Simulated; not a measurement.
VRu: strain energy, fitted

VRu, Pm-3m, a = 2.971 Å. The structure is a COD entry; whether it is the stable form wasn't checked. The program: PBEsol, PAW, 420 eV, Γ-centred 14×14×14 mesh on 2 atoms, Gaussian smearing 0.10 eV; collinear spin, largest moment 0.3 μB. Series: strain along c alone, the other axes held, atoms fixed by symmetry; x is the strain in per cent. y is the free energy over the unstrained cell, V0 = 13.115 Å³/atom.

| x (%) | y (meV/atom) |
| --- | --- |
| -6.0 | 59.92 |
| -4.0 | 25.51 |
| -2.0 | ? |
| 0.0 | 0.00 |
| 2.0 | 5.75 |
| 4.0 | 20.99 |
| 6.0 | 43.33 |

Problem. Fit y = c2 x² + c3 x³ to the other rows, turn c2 into a modulus, and predict the missing energy.

Solution. Least squares on the rows shown. y = 1.4376 x² − 0.038129 x³. In eV per unit strain² c2 is 14.38; this is C33 with relaxed ions (E = ½ C33 V0 ε²): 2 × 14.38 × 160.2 / (13.115) = 351 GPa. At x = -2.0 the fit asked for gives 6.06 meV/atom. The run gave 6.09 meV/atom, so the fit is 0.03 meV/atom too low, within the rms miss on the fitted rows (0.25 meV/atom). Note that the largest moment runs from 0.00 to 0.47 μB along the series.

Cost: 7 of the runs behind this (PBEsol single point; inputs of 2 atoms) needed 15 s to 1.9 min of wall time each (median 97 s), on one thread (processor not recorded). The program was a development build.
